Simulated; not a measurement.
**K$_{3}$Li: energy from the work of forces and stress**

```xyz
4
Lattice="-3.0507 3.0507 6.2371 3.0507 -3.0507 6.2371 3.0507 3.0507 -6.2371" Properties=species:S:1:pos:R:3 pbc="T T T"
K     0.0000    3.0507    3.1186
K     3.0507    0.0000    3.1186
K     0.0000    0.0000    6.2371
Li    0.0000    0.0000    0.0000
```

Theory: DFT PBE, scalar-relativistic, plane waves, PAW.

Settings: cutoff 420 eV, Γ-centred mesh 10×10×10 on the computed 4-atom cell, Gaussian smearing of 0.10 eV; no spin polarisation.

At the start the stress (GPa, compression positive, xx yy zz yz xz xy) is 0.06 0.06 -0.04 0.00 0.00 0.00 and all forces are under 0.005 eV/Å. Each variant moves atoms by u and then strains the cell by ε, so an atom ends at (r + u)(1 + ε); shears are tensor components, each standing twice in ε. The starting volume is 232.19 Å³.

Variant 1: strain (xx yy zz yz xz xy, %) -3.67 -3.67 2.33 0.00 0.00 0.00. There the stress is 0.40 0.40 0.10 0.00 0.00 0.00 GPa.

Variant 2: strain (xx yy zz yz xz xy, %) -5.59 -5.59 0.40 0.00 0.00 0.00, moves (Å) K1 (0.000, 0.000, 0.099); K2 (0.000, 0.000, 0.099); K3 (0.000, 0.000, -0.258); Li4 (0.000, 0.000, 0.060). There the stress is 0.86 0.86 0.44 0.00 0.00 0.00 GPa and the forces (eV/Å) are K1 (0.00, 0.00, -0.18); K2 (0.00, 0.00, -0.18); K3 (0.00, 0.00, 0.35); Li4 (0.00, 0.00, 0.02).

Variant 3: strain (xx yy zz yz xz xy, %) -2.68 -2.68 6.32 0.00 0.00 0.00. There the stress is 0.13 0.13 -0.23 0.00 0.00 0.00 GPa.

Variant 4: strain (xx yy zz yz xz xy, %) -0.70 -0.70 8.30 0.00 0.00 0.00. There the stress is -0.12 -0.12 -0.44 0.00 0.00 0.00 GPa.

Task: Estimate each change of free energy from forces and stresses by the trapezoid rule along the path (r + tu)(1 + tε), t from 0 to 1, and compare with the computed change.

Result: The derivative of the energy along the path is −F·u(1 + tε) for the atoms and −V σ(1 + tε)⁻¹ : ε for the cell, with F, σ and V taken at t (σ positive in compression; 1 eV/Å³ = 160.2 GPa). Averaging t = 0 and t = 1 gives, in meV per atom:
```tsv
variant	work on atoms	work on cell	sum	computed
1	0.0	5.9	5.9	5.7
2	15.6	17.6	33.2	30.8
3	0.0	5.0	5.0	4.8
4	0.0	7.0	7.0	7.1
```

The rule is exact for a quadratic energy surface and overshoots a term ct³ by c/2, so the difference between the last two columns measures the net anharmonic part along the path (terms of opposite sign can cancel, and the finite basis adds a little): 2 to 8 % here.

Time and hardware: 5 timed runs behind this (PBE single point; inputs of 4 atoms) took 24 to 34 s of wall time each (median 29 s), on one thread (processor not recorded). Launch command: `dft run input.yaml --threads 1 --pin off --max-ram 1331MiB --backend cpu --events-out ev --progress --plain --runs-dir out`. The program was a development build.
